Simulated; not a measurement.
**BiTe3: the effect of functional**

The system is BiTe3.

```xyz
4
Lattice="2.1584 1.2462 8.2915 -2.1584 1.2462 8.2915 0.0000 -2.4923 8.2915" Properties=species:S:1:pos:R:3 pbc="T T T"
Bi    0.0000    0.0000   15.1097
Te    0.0000    0.0000    4.8461
Te    0.0000    0.0000    0.5652
Te    0.0000    0.0000   19.3157
```

The cell comes from a database or a generator and needn't be the stable form of this composition.

Alike in all runs:

```yaml
Program: an electronic-structure code
Potentials_or_basis: built-in PAW
k_mesh: 4 × 4 × 4
Occupations: fermi-dirac, width 0.05 eV
Spin: no spin polarisation
```

```tsv
functional	cutoff	pressure (GPa)	largest force (eV/Å)
LDA	420 eV (not typed: the program's choice for these potentials)	-3.6	0.21
PBEsol	420 eV (not typed: the program's choice for these potentials)	?	?
RPBE	420 eV (not typed: the program's choice for these potentials)	1.2	0.15
revPBE	420 eV (not typed: the program's choice for these potentials)	0.8	0.15
BLYP	420 eV (not typed: the program's choice for these potentials)	3.8	0.20
r2SCAN	500 eV (not typed: the program's choice for these potentials)	-0.7	0.28
HSE06	420 eV (not typed: the program's choice for these potentials)	-2.0	0.24
PBE0	420 eV (not typed: the program's choice for these potentials)	-2.2	0.25
r2SCAN0	500 eV (not typed: the program's choice for these potentials)	-2.4	0.33
```

What does the run with functional PBEsol give?

Pressure -2.6 GPa; largest force 0.17 eV/Å.

Caveats: all runs use coarse meshes; the PAW data sets come from PBE, with cores solved anew for the run's functional, which leaves a small shift of forces and pressure; the thresholds are loose for stress (some runs).

Runs at the PBE level aren't shown here.

Cost: 9 timed runs behind this (inputs of 4 atoms) took 14 s to 9.4 min of wall time each (median 22 s), on 2 threads of Intel Xeon Platinum 8375C (Ice Lake). For example: PBEsol band structure, 14 s; BLYP band structure, 14 s; LDA band structure, 22 s; revPBE band structure, 22 s; PBE0 single point, 94 s; HSE06 band structure, 9.4 min. Each time covers all that its run computed. The hosts were shared with other jobs. The program was a development build.
